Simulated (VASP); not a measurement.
# Si (Fd-3m) in VASP: a series of runs

The runs below take Si through single point, with PBE.

Program: VASP 6.6.1. These are calculated values, not measurements. Logs are shortened: lines on timing, memory, paths and dates and some standing lists are left out, and cuts for length are marked.

### 1 The undisturbed crystal

The structure is cubic, space group Fd-3m (No. 227). The conventional cell has a = 5.444 Å, b = 5.444 Å, c = 5.444 Å, α = 90.00°, β = 90.00°, γ = 90.00°. Si (site symmetry -43m) has 4 Si at 2.36 Å as nearest neighbours.

### 2 Single point, PBE (grid = ENCUT=350 dk=0.9 cell=3x3x2 ISMEAR=0 SIGMA=0.05 LREAL=Auto EDIFF=1e-06)

File INCAR:

```
SYSTEM = Si
PREC = Accurate
ENCUT = 350
EDIFF = 1E-6
ISMEAR = 0
SIGMA = 0.05
LREAL = Auto
LASPH = .True.
NELM = 120
ALGO = Fast
ISIF = 2
LWAVE = .False.
LCHARG = .False.
GGA = PE
NBANDS = 84
NCORE = 1
KPAR = 2
```

File KPOINTS:

```
regular mesh
0
Gamma
  1 1 2
  0 0 0
```

File POSCAR:

```
Si
1.0
    0.0000000000      8.1655535595      8.1655535595
    8.1655535595      0.0000000000      8.1655535595
    5.4437023730      5.4437023730      0.0000000000
Si
36
Direct
    0.1666666667      0.1666666667      0.2500000000
    0.1666666667      0.1666666667      0.7500000000
    0.1666666667      0.5000000000      0.2500000000
    0.1666666667      0.5000000000      0.7500000000
    0.1666666667      0.8333333333      0.2500000000
    0.1666666667      0.8333333333      0.7500000000
    0.5000000000      0.1666666667      0.2500000000
    0.5000000000      0.1666666667      0.7500000000
    0.5000000000      0.5000000000      0.2500000000
    0.5000000000      0.5000000000      0.7500000000
    0.5000000000      0.8333333333      0.2500000000
    0.5000000000      0.8333333333      0.7500000000
    0.8333333333      0.1666666667      0.2500000000
    0.8333333333      0.1666666667      0.7500000000
    0.8333333333      0.5000000000      0.2500000000
    0.8333333333      0.5000000000      0.7500000000
    0.8333333333      0.8333333333      0.2500000000
    0.8333333333      0.8333333333      0.7500000000
    0.2500000000      0.2500000000      0.3750000000
    0.2500000000      0.2500000000      0.8750000000
    0.2500000000      0.5833333333      0.3750000000
    0.2500000000      0.5833333333      0.8750000000
    0.2500000000      0.9166666667      0.3750000000
    0.2500000000      0.9166666667      0.8750000000
    0.5833333333      0.2500000000      0.3750000000
    0.5833333333      0.2500000000      0.8750000000
    0.5833333333      0.5833333333      0.3750000000
    0.5833333333      0.5833333333      0.8750000000
    0.5833333333      0.9166666667      0.3750000000
    0.5833333333      0.9166666667      0.8750000000
    0.9166666667      0.2500000000      0.3750000000
    0.9166666667      0.2500000000      0.8750000000
    0.9166666667      0.5833333333      0.3750000000
    0.9166666667      0.5833333333      0.8750000000
    0.9166666667      0.9166666667      0.3750000000
    0.9166666667      0.9166666667      0.8750000000
```

Potentials or basis: VASP PAW PBE potentials, release 64 (Si).

Started as:

```sh
> cat potpaw_PBE.64/Si/POTCAR > POTCAR
> mpirun -np 4 vasp_std > vasp.out
```

OUTCAR:

```text
SYSTEM = Si
   PREC = Accurate
   ENCUT = 350
   EDIFF = 1E-6
   ISMEAR = 0
   LREAL = Auto
   LASPH = .True.
   NELM = 120
   ISIF = 2
   GGA = PE

 Found      2 irreducible k-points:

 Following reciprocal coordinates:
            Coordinates               Weight
  0.000000  0.000000  0.000000      1.000000
  0.000000  0.000000  0.500000      1.000000
   k-points           NKPTS =      2   k-points in BZ     NKDIM =      2   number of bands    NBANDS=     84
   number of dos      NEDOS =    301   number of ions     NIONS =     36
   total plane-waves  NPLWV = 235200
   dimension x,y,z NGX =    70 NGY =   70 NGZ =   48
   dimension x,y,z NGXF=   140 NGYF=  140 NGZF=   96
   ions per type =              36
   NGX,Y,Z   is equivalent  to a cutoff of  10.08, 10.08, 10.37 a.u.
   NGXF,Y,Z  is equivalent  to a cutoff of  20.15, 20.15, 20.73 a.u.
 SYSTEM =  Si
   PREC   = accura    normal or accurate (medium, high low for compatibility)
   ISTART =      0    job   : 0-new  1-cont  2-samecut
   ICHARG =      2    charge: 1-file 2-atom 10-const
   ISPIN  =      1    spin polarized calculation?
   LNONCOLLINEAR =      F non collinear calculations
   LSORBIT =      F    spin-orbit coupling
   LASPH  =      T    aspherical Exc in radial PAW
   ENCUT  =  350.0 eV  25.72 Ry    5.07 a.u.  17.62 17.62 11.74*2*pi/ulx,y,z
   NELM   =    120;   NELMIN=  2; NELMDL= -5     # of ELM steps
   EDIFF  = 0.1E-05   stopping-criterion for ELM
   LREAL  =      T    real-space projection
   EDIFFG = 0.1E-04   stopping-criterion for IOM
   NSW    =      0    number of steps for IOM
   IBRION =     -1    ionic relax: 0-MD 1-quasi-New 2-CG
   NFREE  =      0    steps in history (QN), initial steepest desc. (CG)
   ISIF   =      2    stress and relaxation
   ISYM   =      2    0-nonsym 1-usesym 2-fastsym
   POTIM  = 0.5000    time-step for ionic-motion
   TEBEG  =    0.0;   TEEND  =   0.0 temperature during run
   PSTRESS=    0.0 pullay stress
   NELECT =     144.0000    total number of electrons
   NUPDOWN=      -1.0000    fix difference up-down
   EMIN   =  10.00;   EMAX   =-10.00  energy-range for DOS
   EFERMI =   0.00;   METHOD = LEGACY
   ISMEAR =     0;   SIGMA  =   0.05  broadening in eV -4-tet -1-fermi 0-gaus
   EFERMI_NEDOS =   21; number of points for ismear=-14 and -15
   IALGO  =     68    algorithm
   IMIX   =      4    mixing-type and parameters
     AMIX     =   0.40;   BMIX     =  1.00
     AMIX_MAG =   1.60;   BMIX_MAG =  1.00
  volume/ion in A,a.u.               =      20.16       136.08
  Fermi-wavevector in a.u.,A,eV,Ry     =   0.954766  1.804247 12.402783  0.911579
  Thomas-Fermi vector in A             =   2.083543
   LORBIT       =      0    0 simple, 1 ext, 2 COOP (PROOUT), +10 PAW based schemes
   GGA     = PE    functional components
   LHFCALC =     F    Hartree Fock is set to
   AEXX    =    0.0000 exact exchange contribution
   IVDW    =     0    specifies the selected vdW correction
   LEPSILON=     F    determine dielectric tensor
   LRPA    =     F    only Hartree local field effects (RPA)
 non-spin polarized calculation
 RMM-DIIS sequential band-by-band and
 Gauss-broadening in eV      SIGMA  =   0.05
  energy-cutoff  :      350.00
  volume of cell :      725.93
 maximum number of plane-waves:     10855
 NGX is ok and might be reduce to    70
   NGX = 35   NGY = 35   NGZ = 23

 number of electron     143.9999994 magnetization

 Free energy of the ion-electron system (eV)
  ---------------------------------------------------
  ext. energy  EPLUGINS =         0.00000000
  ---------------------------------------------------
  free energy    TOTEN  =      -189.18013251 eV

  energy without entropy =     -189.18013251  energy(sigma->0) =     -189.18013251

 E-fermi :   6.0704     XC(G=0):  -9.3470

 val. band max:        5.8248889005   @ k =   0.0000   0.0000   0.0000
 cond. band min:       6.5292761279   @ k =   0.0000   0.0000   0.0000
 fundamental gap:      0.7043872274
 Fermi energy:         6.0703564501

 k-point     1 :       0.0000    0.0000    0.0000
  band No.  band energies     occupation
      1      -6.1089      2.00000
      2      -4.7389      2.00000
      3      -4.7389      2.00000
      4      -4.7389      2.00000
      5      -4.7389      2.00000
      6      -4.2145      2.00000
[... 76 lines left out ...]
     83       7.5458      0.00000
     84       7.5466      0.00000

 k-point     2 :       0.0000    0.0000    0.5000
  band No.  band energies     occupation
      1      -5.3144      2.00000
      2      -5.3144      2.00000
      3      -4.8623      2.00000
      4      -4.8623      2.00000
      5      -4.5977      2.00000
      6      -4.5977      2.00000
[... 76 lines left out ...]
     83       7.8686      0.00000
     84       8.0019      0.00000

------------------------ aborting loop because EDIFF is reached ----------------------------------------

  FORCE on cell =-STRESS in cart. coord.  units (eV):
  Direction    XX          YY          ZZ          XY          YZ          ZX
  --------------------------------------------------------------------------------------
  -------------------------------------------------------------------------------------
  Total        9.5724541      9.5724541      9.6648222     -7.3646230      7.6795932      7.6795932
  in kB       21.1270199     21.1270199     21.3308823    -16.2541951     16.9493545     16.9493546
  external PRESSURE =      21.1949740 kB  Pullay stress =       0.0000000 kB

 VOLUME and BASIS-vectors are now :
 -----------------------------------------------------------------------------
  energy-cutoff  :      350.00
  volume of cell :      725.93
      direct lattice vectors                 reciprocal lattice vectors
     0.000000000  8.165553559  8.165553559    -0.061232836  0.061232836  0.061232836
     8.165553559  0.000000000  8.165553559     0.061232836 -0.061232836  0.061232836
     5.443702373  5.443702373  0.000000000     0.091849254  0.091849254 -0.091849254

 POSITION                                       TOTAL-FORCE (eV/Angst)
 -----------------------------------------------------------------------------------
      2.72185      2.72185      2.72185        -0.031971     -0.031971      0.020125
      5.44370      5.44370      2.72185        -0.031971     -0.031971      0.020125
      5.44370      2.72185      5.44370        -0.031971     -0.031971      0.020125
      8.16555      5.44370      5.44370        -0.031971     -0.031971      0.020125
      8.16555      2.72185      8.16555        -0.031971     -0.031971      0.020125
     10.88740      5.44370      8.16555        -0.031971     -0.031971      0.020125
[... 28 lines left out ...]
      9.52648      9.52648     14.97018         0.031971      0.031971     -0.020125
     12.24833     12.24833     14.97018         0.031971      0.031971     -0.020125
 -----------------------------------------------------------------------------------
    total drift:                                0.000000      0.000000      0.000001

  FREE ENERGIE OF THE ION-ELECTRON SYSTEM (eV)
  ---------------------------------------------------
  free  energy   TOTEN  =      -189.1801325065 eV

  energy  without entropy=     -189.1801325065  energy(sigma->0) =     -189.18013251
```

Wall time 40 s (4 MPI ranks of Intel Xeon Platinum 8488C (Sapphire Rapids), shared host); peak memory 0.36 GiB.

These settings aren't checked as converged: the numbers below hold their error.

Results:

```yaml
Free_energy: -189.1801 eV
Pressure: 2.1 GPa
Band_gap_on_the_k_mesh: 0.70 eV
```

Caveat: the k mesh is coarse (spacing up to 0.67 Å⁻¹), so the values aren't converged; an odd mesh through Γ misses points on the zone boundary, where band edges often lie; the run breaks the cell's symmetry a little.

### 3 Single point, PBE (grid = ENCUT=250 dk=0.45 cell=3x3x2 ISMEAR=0 SIGMA=0.05 LREAL=Auto EDIFF=1e-06)

INCAR, as its differences from that of step 2:

```diff
@@ -2,3 +2,3 @@
 PREC = Accurate
-ENCUT = 350
+ENCUT = 250
 EDIFF = 1E-6
```

File KPOINTS:

```
regular mesh
0
Gamma
  2 2 3
  0 0 0
```

POSCAR is that of step 2.

Potentials or basis: VASP PAW PBE potentials, release 64 (Si).

Started as:

```sh
> cat potpaw_PBE.64/Si/POTCAR > POTCAR
> mpirun -np 4 vasp_std > vasp.out
```

Run time: 55 s. Hardware: 4 MPI ranks of Intel Xeon Platinum 8488C (Sapphire Rapids), shared host; peak memory 0.29 GiB.

These settings aren't checked as converged: the numbers below hold their error.

Results:

| Quantity | Value |
| --- | --- |
| Free energy | -194.4699 eV |
| Band gap on the k mesh | 0.73 eV |

Caveat: the cutoff is under 1.25 times the usual one of these potentials, so pressure, stress and relaxed cells hold a basis-set (Pulay) error; an odd mesh through Γ misses points on the zone boundary, where band edges often lie.

### 4 Single point, PBE (grid = ENCUT=350 dk=0.45 cell=3x3x2 ISMEAR=0 SIGMA=0.05 LREAL=Auto EDIFF=1e-06)

INCAR, as its differences from that of step 3:

```diff
@@ -2,3 +2,3 @@
 PREC = Accurate
-ENCUT = 250
+ENCUT = 350
 EDIFF = 1E-6
```

KPOINTS is that of step 3.

POSCAR is that of step 3.

Started as:

```sh
> cat potpaw_PBE.64/Si/POTCAR > POTCAR
> mpirun -np 4 vasp_std > vasp.out
```

It took 71 s on 4 MPI ranks of Intel Xeon Platinum 8488C (Sapphire Rapids), shared host; peak memory 0.38 GiB.

These settings aren't checked as converged: the numbers below hold their error.

Results:

| Property | Result |
| --- | --- |
| Free energy | -194.8049 eV |
| Pressure | 1.3 GPa |
| Band gap on the k mesh | 0.72 eV |

Caveat: an odd mesh through Γ misses points on the zone boundary, where band edges often lie.

### 5 Single point, PBE (grid = ENCUT=350 dk=0.45 cell=3x3x2 ISMEAR=0 SIGMA=0.2 LREAL=Auto EDIFF=1e-06)

INCAR, as its differences from that of step 4:

```diff
@@ -5,3 +5,3 @@
 ISMEAR = 0
-SIGMA = 0.05
+SIGMA = 0.2
 LREAL = Auto
```

KPOINTS is that of step 4.

POSCAR is that of step 4.

Started as:

```sh
> cat potpaw_PBE.64/Si/POTCAR > POTCAR
> mpirun -np 4 vasp_std > vasp.out
```

Run time: 77 s. Hardware: 4 MPI ranks of Intel Xeon Platinum 8488C (Sapphire Rapids), shared host; peak memory 0.38 GiB.

These settings aren't checked as converged: the numbers below hold their error.

What came out:

* Free energy: -194.8053 eV
* Pressure: 1.3 GPa
* Band gap on the k mesh: 0.72 eV

Caveat: an odd mesh through Γ misses points on the zone boundary, where band edges often lie.

### 6 Single point, PBE (grid = ENCUT=350 dk=0.45 cell=3x3x2 ISMEAR=0 SIGMA=0.05 LREAL=Auto EDIFF=0.0001)

INCAR, as its differences from that of step 5:

```diff
@@ -3,5 +3,5 @@
 ENCUT = 350
-EDIFF = 1E-6
+EDIFF = 1E-4
 ISMEAR = 0
-SIGMA = 0.2
+SIGMA = 0.05
 LREAL = Auto
```

KPOINTS is that of step 5.

POSCAR is that of step 5.

Potentials or basis: VASP PAW PBE potentials, release 64 (Si).

Started as:

```sh
> cat potpaw_PBE.64/Si/POTCAR > POTCAR
> mpirun -np 4 vasp_std > vasp.out
```

OUTCAR:

```text
SYSTEM = Si
   PREC = Accurate
   ENCUT = 350
   EDIFF = 1E-4
   ISMEAR = 0
   LREAL = Auto
   LASPH = .True.
   NELM = 120
   ISIF = 2
   GGA = PE

 Found      6 irreducible k-points:

 Following reciprocal coordinates:
            Coordinates               Weight
  0.000000  0.000000  0.000000      1.000000
  0.500000  0.000000  0.000000      2.000000
  0.500000  0.500000  0.000000      1.000000
  0.000000  0.000000  0.333333      2.000000
  0.500000  0.000000  0.333333      4.000000
  0.500000  0.500000  0.333333      2.000000
   k-points           NKPTS =      6   k-points in BZ     NKDIM =      6   number of bands    NBANDS=     84
[... 602 lines left out ...]
  Total        5.7458220      5.7458220      5.7577231      0.0102826     -0.0240098     -0.0240098
  in kB       12.6813975     12.6813975     12.7076640      0.0226944     -0.0529912     -0.0529912
  external PRESSURE =      12.6901530 kB  Pullay stress =       0.0000000 kB

 VOLUME and BASIS-vectors are now :
 -----------------------------------------------------------------------------
  energy-cutoff  :      350.00
  volume of cell :      725.93
      direct lattice vectors                 reciprocal lattice vectors
     0.000000000  8.165553559  8.165553559    -0.061232836  0.061232836  0.061232836
     8.165553559  0.000000000  8.165553559     0.061232836 -0.061232836  0.061232836
     5.443702373  5.443702373  0.000000000     0.091849254  0.091849254 -0.091849254

 POSITION                                       TOTAL-FORCE (eV/Angst)
 -----------------------------------------------------------------------------------
      2.72185      2.72185      2.72185         0.000246      0.000246     -0.000118
      5.44370      5.44370      2.72185         0.000246      0.000246     -0.000118
      5.44370      2.72185      5.44370         0.000246      0.000246     -0.000118
      8.16555      5.44370      5.44370         0.000246      0.000246     -0.000118
      8.16555      2.72185      8.16555         0.000246      0.000246     -0.000118
     10.88740      5.44370      8.16555         0.000246      0.000246     -0.000118
[... 28 lines left out ...]
      9.52648      9.52648     14.97018        -0.000246     -0.000246      0.000118
     12.24833     12.24833     14.97018        -0.000246     -0.000246      0.000118
 -----------------------------------------------------------------------------------
    total drift:                                0.000000      0.000000      0.000001

  FREE ENERGIE OF THE ION-ELECTRON SYSTEM (eV)
  ---------------------------------------------------
  free  energy   TOTEN  =      -194.8048902694 eV

  energy  without entropy=     -194.8048902694  energy(sigma->0) =     -194.80489027
```

OSZICAR:

```text
N       E                     dE             d eps       ncg     rms          rms(c)
DAV:   1     0.327724444249E+03    0.32772E+03   -0.44140E+04  1008   0.103E+03
DAV:   2    -0.162610785119E+03   -0.49034E+03   -0.46926E+03  1244   0.175E+02
DAV:   3    -0.197090700853E+03   -0.34480E+02   -0.33538E+02  1208   0.427E+01
DAV:   4    -0.198010274697E+03   -0.91957E+00   -0.91516E+00  1184   0.840E+00
DAV:   5    -0.198040487213E+03   -0.30213E-01   -0.30162E-01  1208   0.141E+00    0.207E+01
RMM:   6    -0.195791156850E+03    0.22493E+01   -0.12307E+00  1028   0.253E+00    0.126E+01
RMM:   7    -0.194752692354E+03    0.10385E+01   -0.33110E+00  1076   0.428E+00    0.705E-01
RMM:   8    -0.194792323412E+03   -0.39631E-01   -0.33871E-01  1117   0.158E+00    0.360E-01
RMM:   9    -0.194802824070E+03   -0.10501E-01   -0.85806E-02  1130   0.744E-01    0.379E-01
RMM:  10    -0.194804195269E+03   -0.13712E-02   -0.13783E-02  1183   0.347E-01    0.366E-01
RMM:  11    -0.194805116373E+03   -0.92110E-03   -0.45606E-03  1093   0.193E-01    0.165E-01
RMM:  12    -0.194804841501E+03    0.27487E-03   -0.33867E-03  1131   0.155E-01    0.545E-02
RMM:  13    -0.194804890269E+03   -0.48769E-04   -0.29133E-04   779   0.583E-02
   1 F= -.19480489E+03 E0= -.19480489E+03  d E =-.574036E-11
```

stdout:

```text
POSCAR found type information on POSCAR Si
 POSCAR found :  1 types and      36 ions
 scaLAPACK will be used
 LDA part: xc-table for (Slater+PW92), standard interpolation
 -----------------------------------------------------------------------------
|                                                                             |
|           W    W    AA    RRRRR   N    N  II  N    N   GGGG   !!!           |
|           W    W   A  A   R    R  NN   N  II  NN   N  G    G  !!!           |
|           W    W  A    A  R    R  N N  N  II  N N  N  G       !!!           |
|           W WW W  AAAAAA  RRRRR   N  N N  II  N  N N  G  GGG   !            |
|           WW  WW  A    A  R   R   N   NN  II  N   NN  G    G                |
|           W    W  A    A  R    R  N    N  II  N    N   GGGG   !!!           |
|                                                                             |
|     Your reciprocal lattice and k-lattice belong to different lattice       |
|     classes:                                                                |
|                                                                             |
|        The reciprocal lattice is base-centered monoclinic,                  |
|        whereas your k-lattice is body-centered cubic.                       |
|                                                                             |
|     Results are often still useful ...                                      |
|                                                                             |
 -----------------------------------------------------------------------------

 POSCAR, INCAR and KPOINTS ok, starting setup
 FFT: planning ... GRIDC
 FFT: planning ... GRID_SOFT
 FFT: planning ... GRID
 WAVECAR not read
 entering main loop
```

It took 56 s on 4 MPI ranks of Intel Xeon Platinum 8488C (Sapphire Rapids), shared host; peak memory 0.37 GiB.

These settings aren't checked as converged: the numbers below hold their error.

Results:

| Property | Result |
| --- | --- |
| Free energy | -194.8049 eV |
| Pressure | 1.3 GPa |
| Band gap on the k mesh | 0.72 eV |

Caveat: an odd mesh through Γ misses points on the zone boundary, where band edges often lie.
